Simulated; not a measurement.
A run of the program is set up as follows.

The input input.yaml:

```yaml
crystal:
  lattice:
    - [2.9194, 0.0, 0.0]
    - [-1.4597, 2.5282745638, 0.0]
    - [0.0, 0.0, 4.713]
  atoms:
    - { symbol: Ti, position: [0.3333333333, 0.6666666667, 0.72126] }
    - { symbol: Ti, position: [0.6666666667, 0.3333333333, 0.27874] }
    - { symbol: O, position: [0.0, 0.0, 0.0] }
hamiltonian:
  xc: pbesol
  pseudopotentials: { kind: paw }
  hubbard: { sites: [{ species: Ti, l: d, u_eff: 6.0 }] }
kpoints:
  mp_grid: { grid: [10, 10, 6] }
scf:
  occupations: { method: fermi_dirac, width: 0.05 }
output:
  forces: true
  stress: true
  eigenvalues: true
relax:
  f_tol: 0.01
  max_steps: 40
  cell: { stress_tol: 0.05 }
```

Potentials or basis: built-in PAW.

Command:

```bash
$ dft run input.yaml --threads 2 --pin off --max-ram 5632MiB --backend cpu --events-out ev --progress --plain --runs-dir out
```

Question: What does it give for the space group after relaxing (to 0.05 Å)?

Answer: P-3m1 (No. 164).

Question: Estimate the band gap on the k mesh.

Answer: 0.03 eV, indirect (least direct gap 0.42 eV).

Question: Predict the relaxed cell.

Answer: a = 3.156 Å, b = 3.156 Å, c = 5.082 Å, α = 90.00°, β = 90.00°, γ = 120.00°.

Question: What does it give for the relaxed volume?

Answer: 14.61 Å³/atom.

Final structure:
```cif
data_structure
_symmetry_space_group_name_H-M 'P 1'
_symmetry_Int_Tables_number 1
_cell_length_a 3.1558
_cell_length_b 3.1558
_cell_length_c 5.0815
_cell_angle_alpha 90.000
_cell_angle_beta 90.000
_cell_angle_gamma 120.000
_cell_volume 43.83
loop_
_atom_site_label
_atom_site_type_symbol
_atom_site_fract_x
_atom_site_fract_y
_atom_site_fract_z
_atom_site_occupancy
Ti1 Ti 0.33333 0.66667 0.75354 1
Ti2 Ti 0.66667 0.33333 0.24646 1
O1 O 0.00000 0.00000 0.00000 1
```

Caveat: the electronic state changed during the relaxation; the volume moved by over 15 %; the plane-wave basis is chosen anew once the cell has moved, so the energies of steps on either side of that aren't comparable; the pressure holds a Pulay correction of +0.3 GPa for the finite cutoff; the PAW data sets come from PBE, with cores solved anew for the run's functional, which leaves a small shift of forces and pressure. A k mesh can miss the band edges.

The PBEsol+U cell relaxation behind this (3 atoms in its input) needed 20 s of wall time on 2 threads of AMD EPYC 7R43 (Zen 3), with a peak memory of 0.48 GiB. The host was shared with other jobs. The program was a development build.
